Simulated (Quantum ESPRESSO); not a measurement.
# Cu2O (Cuprite) (Pn-3m) in Quantum ESPRESSO: equation of state with PBE+D4

Aim: the equation of state of Cu2O (Cuprite) with PBE+D4.

Everything below comes from runs of Quantum ESPRESSO 7.5. Logs are shortened: lines on timing, memory, paths and dates and some standing lists are left out, and cuts for length are marked.

**What was measured.**

From “Phonons, Nature of Bonding and Their Relation to Anomalous Thermal Expansion Behavior of M2O (M=Au, Ag, Cu)”, 2013, arxiv:1311.4701, for a bulk crystal of Cu2O: bulk modulus 112 GPa.

How close the calculation comes is told below.

### Step 1. The crystal as given

It takes space group Pn-3m (No. 224, cubic). The conventional cell has a = 4.260 Å, b = 4.260 Å, c = 4.260 Å, α = 90.00°, β = 90.00°, γ = 90.00°. Cu (site symmetry -3m) has 2 O at 1.84 Å as nearest neighbours. O (site symmetry -43m) has 4 Cu at 1.84 Å as nearest neighbours.

### Step 2. Equation of state, PBE+D4

Input file run.py:

```python
import numpy as np
from ase.calculators.espresso import Espresso, EspressoProfile
from ase import Atoms

atoms = Atoms(['Cu', 'Cu', 'Cu', 'Cu', 'O', 'O'],
              cell=[[4.26, 0.0, 0.0], [0.0, 4.26, 0.0], [0.0, 0.0, 4.26]],
              scaled_positions=[[0.75, 0.25, 0.75], [0.75, 0.75, 0.25], [0.25, 0.75, 0.75], [0.25, 0.25, 0.25], [0.5, 0.5, 0.5], [0.0, 0.0, 0.0]],
              pbc=True)

input_data = {
    'control': {'calculation': 'scf', 'prefix': 'pwscf', 'outdir': './tmp', 'tprnfor': True, 'tstress': True, 'disk_io': 'nowf'},
    'system': {'ecutwfc': 92.0, 'nbnd': 57, 'occupations': 'smearing', 'smearing': 'fd', 'degauss': 0.00367493},
    'electrons': {'conv_thr': 1.2e-09, 'electron_maxstep': 120, 'mixing_beta': 0.5},
}
pseudopotentials = {'O': 'O.upf', 'Cu': 'Cu.upf'}
profile = EspressoProfile(command='pw.x', pseudo_dir='pseudo')
dft = Espresso(profile=profile, input_data=input_data, pseudopotentials=pseudopotentials, kpts=(5, 5, 5), koffset=(0, 0, 0))
from ase.calculators.mixing import SumCalculator
from dftd4.ase import DFTD4
d4 = DFTD4(method='pbe')
atoms.calc = SumCalculator([dft, d4])

from ase.eos import EquationOfState
from ase.units import GPa
cell, v, e = atoms.cell.copy(), [], []
for x in [0.94, 0.96, 0.98, 1.0, 1.02, 1.04, 1.06]:
    atoms.set_cell(cell * x ** (1 / 3), scale_atoms=True)
    v.append(atoms.get_volume() / len(atoms))
    e.append(atoms.get_potential_energy() / len(atoms))
    print(f'V {v[-1]:.6f} A^3/atom  E {e[-1]:.8f} eV/atom')
v0, e0, b0 = EquationOfState(v, e, eos='birchmurnaghan').fit()
print(f'V0 {v0:.5f} A^3/atom  E0 {e0:.6f} eV/atom  B0 {b0 / GPa:.2f} GPa')
```

Potentials or basis: unnamed-code NC SR PBE.

On the command line:

```bash
OMP_NUM_THREADS=1 python run.py
```

Standard output:

```text
V 12.111708 A^3/atom  E -3597.04819469 eV/atom
V 12.369404 A^3/atom  E -3597.05894695 eV/atom
V 12.627100 A^3/atom  E -3597.06476872 eV/atom
V 12.884796 A^3/atom  E -3597.06621114 eV/atom
V 13.142492 A^3/atom  E -3597.06375538 eV/atom
V 13.400188 A^3/atom  E -3597.05781221 eV/atom
V 13.657884 A^3/atom  E -3597.04879337 eV/atom
V0 12.84641 A^3/atom  E0 -3597.066255 eV/atom  B0 122.90 GPa
```

espresso.pwi:

```text
&CONTROL
   calculation      = 'scf'
   tstress          = .true.
   tprnfor          = .true.
   outdir           = './tmp'
   prefix           = 'pwscf'
   disk_io          = 'nowf'
   pseudo_dir       = 'pseudo'
/
&SYSTEM
   nbnd             = 57
   ecutwfc          = 92.0
   occupations      = 'smearing'
   degauss          = 0.00367493
   smearing         = 'fd'
   ntyp             = 2
   nat              = 6
   ibrav            = 0
/
&ELECTRONS
   electron_maxstep = 120
   conv_thr         = 1.2e-09
   mixing_beta      = 0.5
/
&IONS
/
&CELL
/
&FCP
/
&RISM
/
ATOMIC_SPECIES
Cu 63.546 Cu.upf
O 15.999 O.upf

K_POINTS automatic
5 5 5  0 0 0

CELL_PARAMETERS angstrom
4.34355062351864 0.00000000000000 0.00000000000000
0.00000000000000 4.34355062351864 0.00000000000000
0.00000000000000 0.00000000000000 4.34355062351864

ATOMIC_POSITIONS angstrom
Cu 3.2576629676 1.0858876559 3.2576629676  
Cu 3.2576629676 3.2576629676 1.0858876559  
Cu 1.0858876559 3.2576629676 3.2576629676  
Cu 1.0858876559 1.0858876559 1.0858876559  
O 2.1717753118 2.1717753118 2.1717753118  
O 0.0000000000 0.0000000000 0.0000000000
```

espresso.pwo:

```text
[... set-up lines left out ...]
     Self-consistent Calculation

     iteration #  1     ecut=    92.00 Ry     beta= 0.50
     Davidson diagonalization with overlap
     ethr =  1.00E-02,  avg # of iterations =  5.1

     total energy              =   -1585.20282219 Ry
     estimated scf accuracy    <       2.00282325 Ry

     iteration #  2     ecut=    92.00 Ry     beta= 0.50
     Davidson diagonalization with overlap
     ethr =  2.28E-03,  avg # of iterations =  2.3

     total energy              =   -1585.79642065 Ry
     estimated scf accuracy    <       2.22514018 Ry

     iteration #  3     ecut=    92.00 Ry     beta= 0.50
     Davidson diagonalization with overlap
     ethr =  2.28E-03,  avg # of iterations =  2.1
[... 43 lines left out ...]
     total energy              =   -1586.12982887 Ry
     estimated scf accuracy    <       0.00000004 Ry

     iteration # 10     ecut=    92.00 Ry     beta= 0.50
     Davidson diagonalization with overlap
     ethr =  4.28E-11,  avg # of iterations =  2.0

     total energy              =   -1586.12982886 Ry
     estimated scf accuracy    <       0.00000005 Ry

     iteration # 11     ecut=    92.00 Ry     beta= 0.50
     Davidson diagonalization with overlap
     ethr =  4.28E-11,  avg # of iterations =  2.0

     End of self-consistent calculation

          k = 0.0000 0.0000 0.0000 (  8289 PWs)   bands (ev):

  -101.5188-101.5177-101.5177-101.5177 -59.0877 -59.0772 -59.0772 -59.0772
   -58.8286 -58.8286 -58.8228 -58.8228 -58.8228 -58.8202 -58.8202 -58.8202
    -9.3973  -8.7523   3.5140   3.5140   3.5140   5.7891   5.7891   5.7891
     5.7945   7.6167   7.6167   7.7069   7.7069   7.7069   8.5305   8.5305
     8.6284   8.6284   8.6284   8.7410   8.7410   8.7410   8.9710   8.9710
     8.9710  10.3194  10.3194  10.3194  10.6905  11.7499  11.7499  17.8916
    17.8916  17.8916  19.4535  19.4535  19.4535  20.5174  22.6472  22.6472
    22.7798

          k = 0.0000 0.0000 0.2000 (  8229 PWs)   bands (ev):

  -101.5187-101.5178-101.5177-101.5177 -59.0867 -59.0782 -59.0771 -59.0771
   -58.8280 -58.8278 -58.8233 -58.8226 -58.8226 -58.8210 -58.8204 -58.8204
    -9.3345  -8.8122   3.6042   3.6492   3.6492   5.1121   5.4686   5.4686
     6.3079   7.6818   7.7019   7.8088   7.9492   7.9492   8.5110   8.5506
     8.5561   8.6150   8.6569   8.6569   8.8197   8.8288   8.8288   8.9358
     8.9358   9.3915  10.2278  10.2278  11.0332  12.3192  12.6847  17.4182
    17.7276  17.7276  17.8058  18.7301  18.7301  21.7503  22.4192  22.9509
    23.5599
[... 69 lines left out ...]
  -101.5181-101.5180-101.5179-101.5179 -59.0855 -59.0796 -59.0771 -59.0770
   -58.8269 -58.8269 -58.8259 -58.8226 -58.8217 -58.8210 -58.8208 -58.8204
    -9.1633  -8.9335   3.4753   3.5449   3.9753   4.8347   4.9866   5.1016
     7.3143   7.5577   7.6356   8.1007   8.1746   8.2896   8.3028   8.3717
     8.4145   8.4526   8.5784   8.6677   8.7671   8.7969   8.8839   8.9045
     9.2519   9.3849   9.6111   9.7750  12.2356  13.1440  13.7354  14.0912
    15.4043  15.6699  19.5763  19.6510  20.5897  20.8594  22.5037  23.2371
    23.8645

          k = 0.4000 0.4000 0.4000 (  8249 PWs)   bands (ev):

  -101.5181-101.5180-101.5179-101.5179 -59.0873 -59.0778 -59.0771 -59.0771
   -58.8277 -58.8277 -58.8273 -58.8210 -58.8210 -58.8206 -58.8204 -58.8204
    -9.2195  -8.8546   3.5983   3.6124   3.6124   4.9852   4.9852   4.9988
     7.3437   7.4606   7.4606   8.0906   8.0906   8.2981   8.2981   8.3509
     8.5193   8.5716   8.5716   8.7607   8.7703   8.7703   8.8801   8.8801
     9.4047   9.5508   9.7401   9.7401  12.7639  13.0923  13.0923  14.4928
    14.9806  14.9806  18.1691  18.2806  22.9532  22.9532  23.7219  24.2669
    24.2670

     the Fermi energy is    10.5479 ev

!    total energy              =   -1586.12982887 Ry
     estimated scf accuracy    <          6.4E-10 Ry
     smearing contrib. (-TS)   =      -0.00003384 Ry
     internal energy E=F+TS    =   -1586.12979503 Ry

     The total energy is F=E-TS. E is the sum of the following terms:
     one-electron contribution =   -1070.15161414 Ry
     hartree contribution      =     572.42045868 Ry
     xc contribution           =    -205.34046231 Ry
     ewald contribution        =    -883.05817726 Ry

     convergence has been achieved in  11 iterations

     Forces acting on atoms (cartesian axes, Ry/au):

     atom    1 type  1   force =     0.00000000   -0.00000000   -0.00000000
     atom    2 type  1   force =    -0.00000000    0.00000000   -0.00000000
     atom    3 type  1   force =     0.00000000    0.00000000   -0.00000000
     atom    4 type  1   force =     0.00000000   -0.00000000   -0.00000000
     atom    5 type  2   force =     0.00000000    0.00000000    0.00000000
     atom    6 type  2   force =     0.00000000    0.00000000    0.00000000

     Total force =     0.000000     Total SCF correction =     0.000000

     Computing stress (Cartesian axis) and pressure

          total   stress  (Ry/bohr**3)                   (kbar)     P=      -31.20
  -0.00021208   0.00000000   0.00000000          -31.20        0.00        0.00
   0.00000000  -0.00021208   0.00000000            0.00      -31.20        0.00
   0.00000000   0.00000000  -0.00021208            0.00        0.00      -31.20

=------------------------------------------------------------------------------=
   JOB DONE.
=------------------------------------------------------------------------------=
```

It took 12 min on 1 thread of Arm Neoverse V1, shared host; peak memory 0.23 GiB.

Results:

* Equilibrium volume: 12.85 Å³/atom
* Bulk modulus: 123 GPa
* Pressure derivative of the bulk modulus: 4.8

Energy against volume, from the lowest point:
```tsv
volume (Å³/atom)	energy (meV/atom)
12.112	18.02
12.369	7.26
12.627	1.44
12.885	0.00
13.142	2.46
13.400	8.40
13.658	17.42
```

Caveat: the run has no spin polarisation.

### Step 3. Comparison with measurements

Step 2. A measured bulk modulus of Cu2O is 112 GPa (quoted in “Phonons, Nature of Bonding and Their Relation to Anomalous Thermal Expansion Behavior of M2O (M=Au, Ag, Cu)”, 2013, arxiv:1311.4701); the calculated 123 GPa misses it by +9.7 %. The fit is for a static lattice scaled at fixed shape and fixed fractional positions.
